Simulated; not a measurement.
Crystal: Ti.

```
Ti
1.0
     2.95000    0.00000    0.00000
    -1.47500    2.55477    0.00000
     0.00000    0.00000    4.68000
Ti
2
Direct
  0.66667 0.33333 0.75000
  0.33333 0.66667 0.25000
```

Program: an electronic-structure code. Alike in all runs: task band structure; potentials or basis all-electron LAPW, scalar-relativistic; no spin polarisation; cell as given; k mesh 10 × 10 × 6; cutoff (eV) 220; smearing fermi-dirac 0.05 eV; basis error allowed 0.001 eV/atom.

Task: Order these runs on this cell by their pressure, lowest first.
A. level LDA
B. level PBEsol
C. level r2SCAN

Result: A (-9.8 GPa), B (-5.7 GPa), C (-2.1 GPa).

Runs at the PBE level aren't shown here.

Timing: 3 timed runs behind this (inputs of 2 atoms) took 9.6 to 12 s of wall time each, on one thread of AMD EPYC 7R43 (Zen 3). The hosts were shared, and the program was a development build.
